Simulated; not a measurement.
# Ca2Si with Ag replacing Ca: Gradients around a point defect

Defect: Ag replacing Ca, cell charge -1, 24 atoms; a supercell of Ca2Si (space group Pnma) built from a Materials Project structure (computed, not necessarily an observed phase), with all atoms left at the host's positions.

Space group Cm (No. 8); a = 15.2109, b = 9.6643, c = 11.7999 Å, β = 130.13°.

```
site  Wyckoff  site symmetry       x       y       z
  Ag       2a              m  0.1646  0.0000  0.9249
 Ca2       2a              m  0.6646  0.0000  0.9249
 Ca3       4b              1  0.0854  0.2500  0.0751
 Ca5       2a              m  0.7397  0.0000  0.5751
 Ca6       2a              m  0.2397  0.0000  0.5751
 Ca7       4b              1  0.5103  0.2500  0.4249
 Ca9       4b              1  0.2762  0.7500  0.8214
Ca11       2a              m  0.4738  0.0000  0.1786
Ca12       2a              m  0.4738  0.5000  0.1786
Ca13       4b              1  0.9547  0.7500  0.6786
Ca15       2a              m  0.7953  0.0000  0.3214
Ca16       2a              m  0.7953  0.5000  0.3214
Si17       4b              1  0.6965  0.7500  0.3960
Si19       2a              m  0.0535  0.0000  0.6040
Si20       2a              m  0.0535  0.5000  0.6040
Si21       4b              1  0.3005  0.2500  0.1040
Si23       2a              m  0.9495  0.0000  0.8960
Si24       2a              m  0.4495  0.0000  0.8960
```

One atom of each set is listed; the run and its k-mesh use a cell of 24 atoms with edges of 10.23, 11.80, 9.01 Å.

All values are calculated (DFT, PBE, plane waves and PAW, scalar-relativistic, 420 eV cutoff, Γ-centred 3×3×3 k-points, Fermi–Dirac smearing 0.01 eV, cell charge -1), not measured.

V_zz is the principal component of the electric field gradient with the largest magnitude, η = (V_xx − V_yy)/V_zz and C_Q = eQV_zz/h.

Moments used: Q(43Ca) = -40.80 mb. A dash for C_Q marks nuclei without such a moment.

The last gradient column comes from a run on the pure host: its own cell of 12 atoms at the same lattice, PBE, 4×6×3 k-points, atoms as given. Small differences can come from the two k-meshes.

(1) List the sites by distance from the defect with their parameters.

Results:

(1) The run is not spin-polarised.

```tsv
site	atoms alike	distance (Å)	to the next image (Å)	V_zz (10²¹ V/m²)	η	C_Q (MHz)	V_zz (η) in the pure host
Ag	1	0.00	9.01	-1.09	0.96	–	Ca 1.23 (0.03)
Si21	2	2.99	7.46	2.59	0.65	–	0.48 (0.59)
Si19	1	2.99	7.84	2.86	0.43	–	0.48 (0.59)
Si23	1	3.06	6.64	2.59	0.01	–	0.48 (0.59)
Ca13	2	3.54	7.09	0.66	0.81	-0.648	0.94 (0.51)
Ca9	2	3.59	5.74	1.00	0.73	-0.982	0.94 (0.51)
Ca11	1	3.60	7.21	1.09	0.29	-1.07	0.94 (0.51)
Ca3	2	3.63	5.94	1.16	0.23	-1.14	1.23 (0.03)
Ca16	1	3.72	7.35	0.95	0.34	-0.937	0.94 (0.51)
Ca15	1	5.54	6.10	0.73	0.54	-0.716	0.94 (0.51)
Si17	2	5.79	6.18	0.46	0.43	–	0.48 (0.59)
```

The nearest sites are listed, then the nearest (where missing) and the farthest of each element: 11 of 18 sites, with |V_zz| up to 1.39 on the others.

Against the pure host, among the host's own atoms, the gradient tensor moves most on Si21 at 2.99 Å, by 2.81 along its most changed direction (V_zz from 0.48 to 2.59, now along another axis); on Si17, the farthest listed (5.79 Å), it moves by 0.19. On Si21, Si19 and Si23 the largest value lies along another axis than in the host, so the two V_zz can't be compared directly.

The impurity has 4 Si at 2.99–3.06 Å, 8 Ca at 3.54–3.72 Å.

The defect repeats with the cell of 24 atoms, so it feels its images. Ca15 and Si17 lie about as near to a second image as to the first, so V_zz and η there (zeros too) aren't those beside a lone defect. The gap on the mesh is only 0.11 eV, so the electronic state itself may be unsound. A uniform background compensates the cell's charge. Without spin–orbit coupling (the program notes it for Ag) the gradients can shift by some per cent, and by up to a factor of two as the program warns. With a gap of 0.1 eV on this mesh, small gradients can still move by 0.1 × 10²¹ V/m² or more as the k-mesh gets denser. The neighbours have not yet relaxed around the defect (largest force 0.53 eV/Å), and relaxing can change the values around it severalfold. Where η is near 1 the sign of V_zz means little.

Cost: of two timed runs behind this (inputs of 12 to 24 atoms), the shorter took 42 s of wall time and the longer 3.2 min, on one thread of Arm Neoverse V1 or Arm Neoverse V2. Launch command: `dft run input.yaml --threads 1 --pin off --max-ram 3072MiB --backend cpu --events-out ev --progress --plain --runs-dir out`. The machines were shared, and the program was a development build.
